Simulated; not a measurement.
# VS (P6_3/mmc): zero-pressure volume and bulk modulus with r²SCAN + D3(BJ)-ATM

The task here is to estimate one member of a computed series from the others.

Program: an electronic-structure code. Level of theory: DFT r²SCAN + D3(BJ)-ATM, scalar-relativistic, plane waves, PAW. These are calculated values, not measurements.

2 further runs of the same task are left out: 2 set aside as unsound or not needed. Runs told in other sessions of the task aren't counted.

### The starting structure

The structure is hexagonal, space group P6_3/mmc (No. 194). The conventional cell has a = 3.230 Å, b = 3.230 Å, c = 6.185 Å, α = 90.00°, β = 90.00°, γ = 120.00°. Around V (site symmetry -3m) lie 6 S at 2.42 Å. S (site symmetry -6m2) is surrounded by 6 V at 2.42 Å.

As a file:

```cif
data_structure
_symmetry_space_group_name_H-M 'P 1'
_symmetry_Int_Tables_number 1
_cell_length_a 3.2301
_cell_length_b 3.2301
_cell_length_c 6.1855
_cell_angle_alpha 90.000
_cell_angle_beta 90.000
_cell_angle_gamma 120.000
_cell_volume 55.89
loop_
_atom_site_label
_atom_site_type_symbol
_atom_site_fract_x
_atom_site_fract_y
_atom_site_fract_z
_atom_site_occupancy
V1 V 0.00000 0.00000 0.00000 1
V2 V 0.00000 0.00000 0.50000 1
S1 S 0.33333 0.66667 0.25000 1
S2 S 0.66667 0.33333 0.75000 1
```

An earlier run on this cell at PBE gave -7.18 GPa at 13.972 Å³/atom (8×8×4 mesh), a metal on this mesh, no moment left. The cell is stretched at this level.

Set-up of the first run:

Input file input.yaml:

```yaml
crystal:
  lattice:
    - [3.2300654828, -1.0e-10, 0.0]
    - [-1.6150327413, 2.797318764, 0.0]
    - [0.0, 0.0, 6.1854749679]
  atoms:
    - { symbol: V, position: [0.0, 0.0, 0.0], spin: 0.05 }
    - { symbol: V, position: [0.0, 0.0, 0.5], spin: 0.05 }
    - { symbol: S, position: [0.3333333333, 0.6666666667, 0.25] }
    - { symbol: S, position: [0.6666666667, 0.3333333333, 0.75] }
basis:
  ecutwfc: 500
  ecutrho_ratio: 4
kpoints:
  mp_grid: { grid: [8, 8, 4] }
hamiltonian:
  xc: r2scan
  dispersion: d3bjatm
scf:
  occupations: { method: gaussian, width: 0.05 }
output:
  forces: true
  stress: true
  eigenvalues: true
  populations: true
magnetization:
  spin_polarized: true
relax:
  f_tol: 0.02
  max_steps: 40
  cell: { stress_tol: 0.2, fix: [volume] }
checkpoint:
  read: start.run
  write: ck
  compress: false
  write_wavefunctions: false
  write_every: 100000
```

start.run holds the state of a PBE run on this cell.

On the command line:

```
$ dft run input.yaml --threads 4 --pin off --max-ram 8192MiB --backend cpu --events-out ev --progress --plain --runs-dir out
```

Among the steps run: At the given cell; Stepping to 13.029 Å³/atom; Stepping to 13.063 Å³/atom; Volume × 0.98 of the new zero; Volume × 1.02 of the new zero; Volume × 0.96 of the new zero; Volume × 1.04 of the new zero.

One table of the session follows, with a row left open; its other results are not shown here.

It belongs to the step «Energy and pressure against volume». 

```
volume (Å³/atom)  energy (meV/atom)  pressure (GPa)
          12.541              12.28            7.76
          12.802                  ?               ?
          13.063               0.00            0.03
          13.324               2.71           -3.30
          13.586              10.56           -6.28
```

Q: Estimate the row for volume (Å³/atom) = 12.802 from the others.

Worked estimate for «energy (meV/atom)». A straight line through the neighbours (12.541, 12.28) and (13.063, 0.00) gives 12.28 + (0.00 − 12.28) × (12.802 − 12.541) / (13.063 − 12.541) = 6.14; a parabola fitted to 3 rows on both sides gives 3.19.

As computed: energy (meV/atom): 3.01; pressure (GPa): 3.69. In «energy (meV/atom)» the line misses by +3.13 and the parabola by +0.18.

Caveats from the session: Warnings in the runs' records: seeded moment not kept.

Run times: 8 of the runs behind this (inputs of 4 atoms) needed 6.9 to 19 s of wall time each (median 17 s), on 4 threads of Arm Neoverse V1. Among them: PBE fixed-volume relaxation, 6.9 s. The hosts were shared with other jobs. The program was a development build.
